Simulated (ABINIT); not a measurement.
# Cr (P6_3/mmc) in ABINIT: relaxation of cell and atoms with LDA

Aim: the relaxation of cell and atoms of Cr with LDA.

Everything below comes from runs of ABINIT 10.8.3 (patched build). Logs are shortened: lines on timing, memory, paths and dates and some standing lists are left out, and cuts for length are marked. The log counts tension as positive stress, the text compression.

**1. The structure**

Symmetry: P6_3/mmc, No. 194, hexagonal system. Conventional cell: a = 2.714 Å, b = 2.714 Å, c = 4.410 Å, α = 90.00°, β = 90.00°, γ = 120.00°. Cr (site symmetry -6m2) is surrounded by 12 Cr at 2.71 Å.

This isn't the form of Cr at room conditions, which is bcc.

**2. Relaxation of cell and atoms, LDA, collinear spin, ferromagnetic start**

run.abi

```
# Pseudopotentials
pp_dirpath "./"
pseudos "Cr.LDA_PW-JTH.xml"

# Structure
acell 5.1287167022 5.1287167023 8.3336922096
rprim
     1.0000000000     0.0000000000     0.0000000000
    -0.5000000000     0.8660254038     0.0000000000
     0.0000000000     0.0000000000     1.0000000000
ntypat 1
znucl 24
natom 2
typat 1 1
xred
     0.6666666667     0.3333333333     0.7500000000
     0.3333333333     0.6666666667     0.2500000000
chkprim 0
chksymtnons 0
tolsym 1.0e-6

# Plane-wave basis
ecut 23.0
pawecutdg 45.0

# k points
kptopt 1
ngkpt 7 7 4
nshiftk 1
shiftk 0.0 0.0 0.0

# Exchange and correlation
ixc 7

# Bands and occupations
nband 20
occopt 3
tsmear 0.05 eV

# Spin
nsppol 2
spinat
     0.0000000000     0.0000000000     3.0000000000
     0.0000000000     0.0000000000     3.0000000000

# SCF cycle
nstep 100
tolvrs 1.0e-9

# Output
iomode 3
prtwf 0
prtden 0
prteig 0
prtebands 0
prtvol 2

# Relaxation
ionmov 2
ntime 60
tolmxf 5.0e-5
optcell 2
dilatmx 1.08
ecutsm 0.5
```

Potentials or basis: JTH PAW LDA v2.0.

On the command line:

```sh
> abinit run.abi > log 2>&1
```

run.abo:

```text
.Version 10.8.3 of ABINIT
 Symmetries : space group P6_3/m m c (#194); Bravais hP (primitive hexag.)
================================================================================
 Values of the parameters that define the memory need of the present run
     intxc =       0    ionmov =       2      iscf =      17    lmnmax =      18
     lnmax =       6     mgfft =      40  mpssoang =       3    mqgrid =    3001
     natom =       2  nloc_mem =       2    nspden =       2   nspinor =       1
    nsppol =       2      nsym =      24    n1xccc =       1    ntypat =       1
    occopt =       3   xclevel =       1
       mpw =        1280          nfft =       23040          nkpt =          24
 PAW method is used; the additional fine FFT grid is defined by:
   mgfftf=        60    nfftf =     77760
================================================================================
================================================================================

--------------------------------------------------------------------------------
------------- Echo of variables that govern the present computation ------------
--------------------------------------------------------------------------------
 -outvars: echo values of preprocessed input variables --------
            acell      5.1287167022E+00  5.1287167023E+00  8.3336922096E+00 Bohr
              amu      5.19961000E+01
          chkprim           0
      chksymtnons           0
          dilatmx      1.08000000E+00
             ecut      2.30000000E+01 Hartree
           ecutsm      5.00000000E-01 Hartree
           ionmov           2
              ixc           7
         kptrlatt        7    0    0      0    7    0      0    0    4
          kptrlen      3.33347688E+01
            natom           2
            nband          20
            ngfft          24      24      40
          ngfftdg          36      36      60
             nkpt          24
           nspden           2
           nsppol           2
            nstep         100
             nsym          24
            ntime          60
           ntypat           1
           occopt           3
          optcell           2
        pawecutdg      4.50000000E+01 Hartree
           prtden           0
        prtebands           0
           prteig           0
           prtvol           2
            prtwf           0
            rprim      1.0000000000E+00  0.0000000000E+00  0.0000000000E+00
                      -5.0000000000E-01  8.6602540380E-01  0.0000000000E+00
                       0.0000000000E+00  0.0000000000E+00  1.0000000000E+00
          spgroup         194
           spinat      0.0000000000E+00  0.0000000000E+00  3.0000000000E+00
                       0.0000000000E+00  0.0000000000E+00  3.0000000000E+00
           tolsym      1.00000000E-06
           tolvrs      1.00000000E-09
           tsmear      1.83746611E-03 Hartree
            typat      1  1
           useylm           1
           xangst      1.3569999991E+00  7.8346431478E-01  3.3074999978E+00
                      -1.7639430666E-11  1.5669286296E+00  1.1024999993E+00
            xcart      2.5643583511E+00  1.4805329844E+00  6.2502691572E+00
                      -3.3333692976E-11  2.9610659687E+00  2.0834230524E+00
             xred      6.6666666667E-01  3.3333333333E-01  7.5000000000E-01
                       3.3333333333E-01  6.6666666667E-01  2.5000000000E-01
            znucl       24.00000

================================================================================

 chkinp: Checking input parameters for consistency.

================================================================================
== DATASET  1 ==================================================================

--- !DatasetInfo
iteration_state: {dtset: 1, }
dimensions: {natom: 2, nkpt: 24, mband: 20, nsppol: 2, nspinor: 1, nspden: 2, mpw: 1280, }
cutoff_energies: {ecut:  23.0, pawecutdg:  45.0, }
electrons: {nelect:   2.80000000E+01, charge:   0.00000000E+00, occopt:   3.00000000E+00, tsmear:   1.83746611E-03, }
meta: {optdriver: 0, ionmov: 2, optcell: 2, iscf: 17, paral_kgb: 0, }
...

 Exchange-correlation functional for the present dataset will be:
  LDA: Perdew-Wang 92 LSD fit to Ceperley-Alder data - ixc=7
  J.P.Perdew and Y.Wang, PRB 45, 13244 (1992)

 Real(R)+Recip(G) space primitive vectors, cartesian coordinates (Bohr,Bohr^-1):
[... 1932 lines left out ...]
   0.48199    0.48199    0.65743    0.65743
      occupation numbers for kpt#  24
   1.00000    1.00000    1.00000    1.00000    1.00000    1.00000    1.00000    1.00000
   1.00000    1.00000    1.00000    1.00000    1.00000    1.00000    0.00023    0.00023
   0.00000    0.00000    0.00000    0.00000
 Eigenvalues (hartree) for nkpt=  24  k points, SPIN DOWN:
 kpt#   1, nband= 20, wtk=  0.00510, kpt=  0.0000  0.0000  0.0000 (reduced coord)
  -2.21668   -2.21118   -1.18726   -1.15769   -1.15231   -1.15231   -1.14958   -1.14958
   0.10202    0.23412    0.34206    0.37558    0.37558    0.38838    0.38838    0.39009
   0.43302    0.43302    0.47653    0.47653
      occupation numbers for kpt#   1
   1.00000    1.00000    1.00000    1.00000    1.00000    1.00000    1.00000    1.00000
   1.00000    1.00000    1.00000    0.99964    0.99964    0.72347    0.72347    0.50824
   0.00000    0.00000    0.00000    0.00000
 kpt#   2, nband= 20, wtk=  0.03061, kpt=  0.1429  0.0000  0.0000 (reduced coord)
  -2.21501   -2.21000   -1.18482   -1.15963   -1.15791   -1.15698   -1.15424   -1.15093
   0.13264    0.25793    0.34215    0.34273    0.36697    0.38020    0.39589    0.40748
   0.41490    0.42149    0.47931    0.54515
      occupation numbers for kpt#   2
   1.00000    1.00000    1.00000    1.00000    1.00000    1.00000    1.00000    1.00000
   1.00000    1.00000    1.00000    1.00000    1.00000    0.99557    0.04206    0.00008
   0.00000    0.00000    0.00000    0.00000
 kpt#   3, nband= 20, wtk=  0.03061, kpt=  0.2857  0.0000  0.0000 (reduced coord)
[... 160 lines left out ...]
  -2.20590   -2.20590   -1.18832   -1.18832   -1.16661   -1.16661   -1.16164   -1.16164
   0.25425    0.25425    0.30538    0.30538    0.38332    0.38332    0.43904    0.43904
   0.48105    0.48105    0.60318    0.60318
      occupation numbers for kpt#  23
   1.00000    1.00000    1.00000    1.00000    1.00000    1.00000    1.00000    1.00000
   1.00000    1.00000    1.00000    1.00000    0.97633    0.97633    0.00000    0.00000
   0.00000    0.00000    0.00000    0.00000
 kpt#  24, nband= 20, wtk=  0.03061, kpt=  0.2857  0.2857  0.5000 (reduced coord)
  -2.20558   -2.20558   -1.18342   -1.18342   -1.17294   -1.17294   -1.16210   -1.16210
   0.28218    0.28218    0.32120    0.32120    0.34889    0.34889    0.40552    0.40552
   0.48199    0.48199    0.65743    0.65743
      occupation numbers for kpt#  24
   1.00000    1.00000    1.00000    1.00000    1.00000    1.00000    1.00000    1.00000
   1.00000    1.00000    1.00000    1.00000    1.00000    1.00000    0.00023    0.00023
   0.00000    0.00000    0.00000    0.00000
 Total charge density [el/Bohr^3]
)     Maximum=    2.3499E+00  at reduced coord.    0.6667    0.3333    0.7500
)Next maximum=    2.3499E+00  at reduced coord.    0.3333    0.6667    0.2500
)     Minimum=    3.4036E-02  at reduced coord.    0.0000    0.0000    0.0000
)Next minimum=    3.4036E-02  at reduced coord.    0.0000    0.0000    0.5000
   Integrated=    2.8000E+01
 Spin up density      [el/Bohr^3]
)     Maximum=    1.1750E+00  at reduced coord.    0.6667    0.3333    0.7500
)Next maximum=    1.1750E+00  at reduced coord.    0.3333    0.6667    0.2500
)     Minimum=    1.7018E-02  at reduced coord.    0.0000    0.0000    0.0000
)Next minimum=    1.7018E-02  at reduced coord.    0.0000    0.0000    0.5000
   Integrated=    1.4000E+01
 Spin down density    [el/Bohr^3]
)     Maximum=    1.1750E+00  at reduced coord.    0.6667    0.3333    0.7500
)Next maximum=    1.1750E+00  at reduced coord.    0.3333    0.6667    0.2500
)     Minimum=    1.7018E-02  at reduced coord.    0.0000    0.0000    0.0000
)Next minimum=    1.7018E-02  at reduced coord.    0.0000    0.0000    0.5000
   Integrated=    1.4000E+01
 Magnetization (spin up - spin down) [el/Bohr^3]
)     Maximum=    0.0000E+00  at reduced coord.    0.9722    0.9722    0.9833
)Next maximum=    0.0000E+00  at reduced coord.    0.9444    0.9722    0.9833
)     Minimum=    0.0000E+00  at reduced coord.    0.0000    0.0000    0.0000
)Next minimum=    0.0000E+00  at reduced coord.    0.0278    0.0000    0.0000
   Integrated=    0.0000E+00
 Relative magnetization (=zeta, between -1 and 1)
)     Maximum=    0.0000E+00  at reduced coord.    0.9722    0.9722    0.9833
)Next maximum=    0.0000E+00  at reduced coord.    0.9444    0.9722    0.9833
)     Minimum=    0.0000E+00  at reduced coord.    0.0000    0.0000    0.0000
)Next minimum=    0.0000E+00  at reduced coord.    0.0278    0.0000    0.0000

--- !EnergyTerms
iteration_state     : {dtset: 1, itime: 14, icycle: 1, }
comment             : Components of total free energy in Hartree
kinetic             :  3.23803991362647E+01
hartree             :  3.21140817595442E+01
xc                  : -9.90794915621390E+00
Ewald energy        : -1.33320138911325E+02
psp_core            :  9.77889578763266E+00
local_psp           : -9.37313732025299E+01
PAW spherical_terms : -1.23282235214942E+01
internal            : -1.75014308108122E+02
'-kT*entropy'       : -9.66330622973409E-04
total_energy        : -1.75015274438745E+02
total_energy_eV     : -4.76240823169905E+03
...

--- !EnergyTermsDC
iteration_state     : {dtset: 1, itime: 14, icycle: 1, }
comment             : '"Double-counting" decomposition of free energy'
band_energy         : -1.91369730046029E+01
Ewald energy        : -1.33320138911325E+02
psp_core            :  9.77889578763266E+00
xc_dc               : -2.90497774374083E+01
PAW spherical_terms : -3.28629854386041E+00
internal            : -1.75014292109564E+02
'-kT*entropy'       : -9.66330622973409E-04
total_energy_dc     : -1.75015258440187E+02
total_energy_dc_eV  : -4.76240779635612E+03
...

--- !EnergyTermsWithPAWCore
iteration_state     : {dtset: 1, itime: 14, icycle: 1, }
comment             : 'Components of total free energy, including PAW core contributions'
Total energy        : -2.09770382790102E+03
Total energy DC     : -2.09770381190246E+03
Total energy (eV)   : -5.70814290906874E+04
Total energy DC (eV): -5.70814286553445E+04
...

 Cartesian components of stress tensor (hartree/bohr^3)
  sigma(1 1)= -6.24953241E-08  sigma(3 2)=  0.00000000E+00
  sigma(2 2)= -6.25001311E-08  sigma(3 1)=  0.00000000E+00
  sigma(3 3)= -1.92911917E-08  sigma(2 1)=  7.22175933E-13

-Cartesian components of stress tensor (GPa)         [Pressure=  1.4150E-03 GPa]
- sigma(1 1)= -1.83867592E-03  sigma(3 2)=  0.00000000E+00
- sigma(2 2)= -1.83881734E-03  sigma(3 1)=  0.00000000E+00
- sigma(3 3)= -5.67566454E-04  sigma(2 1)=  2.12471495E-08

== END DATASET(S) ==============================================================
================================================================================

 -outvars: echo values of variables after computation  --------
            acell      4.6068490794E+00  4.6068490796E+00  8.2937426007E+00 Bohr
           etotal     -1.7501525844E+02
            fcart      1.1689747924E-28  6.7490791106E-29 -0.0000000000E+00
                      -1.1689747924E-28 -6.7490791106E-29 -0.0000000000E+00
            rprim      1.0000000000E+00  0.0000000000E+00  0.0000000000E+00
                      -4.9999999999E-01  8.6602540379E-01  0.0000000000E+00
                       0.0000000000E+00  0.0000000000E+00  1.0000000000E+00
           strten     -6.2495324138E-08 -6.2500131140E-08 -1.9291191658E-08
                       0.0000000000E+00  0.0000000000E+00  7.2217593320E-13
           xangst      1.2189197726E+00  7.0374365887E-01  3.2916446808E+00
                      -1.5844552636E-11  1.4074873177E+00  1.0972148936E+00
             xred      6.6666666667E-01  3.3333333333E-01  7.5000000000E-01
                       3.3333333333E-01  6.6666666667E-01  2.5000000000E-01
 Calculation completed.
```

It took 6.9 min on 1 thread of Arm Neoverse V2, shared host; peak memory 0.14 GiB.

Results:

```yaml
Free_energy: -4762.4078 eV
Relaxed_volume: 11.29 Å³/atom
Relaxed_cell: a = 2.438 Å, b = 2.438 Å, c = 4.389 Å, α = 90.00°, β = 90.00°, γ = 120.00°
Space_group_after_relaxing_to_0.05_Å: P6_3/mmc (No. 194)
Energy_gained_by_relaxing: 429.4 meV/atom
Ionic_steps: 14
Pressure_after_relaxing: 0.0 GPa
Band_gap_on_the_k_mesh: none (metal or under the smearing width)
Net_moment: 0.00 μB per cell
```

The path:
```
step  energy change (eV)  largest force (eV/Å)  pressure (GPa)  volume (Å³)
   1              0.0000                0.0000          -36.31        28.13
   2             -0.5834                0.0000          -23.43        25.12
   3             -0.7576                0.0000           15.74        21.32
   4             -0.8130                0.0000           -1.06        22.59
   5             -0.8210                0.0000           -0.05        22.51
   6              7.0709                0.0000          202.03        17.85
   7             -0.8396                0.0000           -0.24        22.55
   8             -0.8517                0.0000           -0.33        22.58
   9             -0.8559                0.0000            0.29        22.60
  10             -0.8587                0.0000           -0.15        22.59
  11             -0.8588                0.0000           -0.07        22.59
  12             -0.8588                0.0000           -0.04        22.59
  13             -0.8588                0.0000           -0.03        22.59
  14             -0.8588                0.0000            0.00        22.59
```

Final structure:
```xyz
2
Lattice="2.4378 0.0000 0.0000 -1.2189 2.1112 0.0000 0.0000 0.0000 4.3889" Properties=species:S:1:pos:R:3 pbc="T T T"
Cr    1.2189    0.7037    3.2916
Cr    0.0000    1.4075    1.0972
```

Caveat: the k mesh is coarse (spacing up to 0.38 Å⁻¹), so the values aren't converged; the volume moved by over 15 %; the starting moments collapsed, and a magnetic state may lie lower; the atomic spheres overlap.
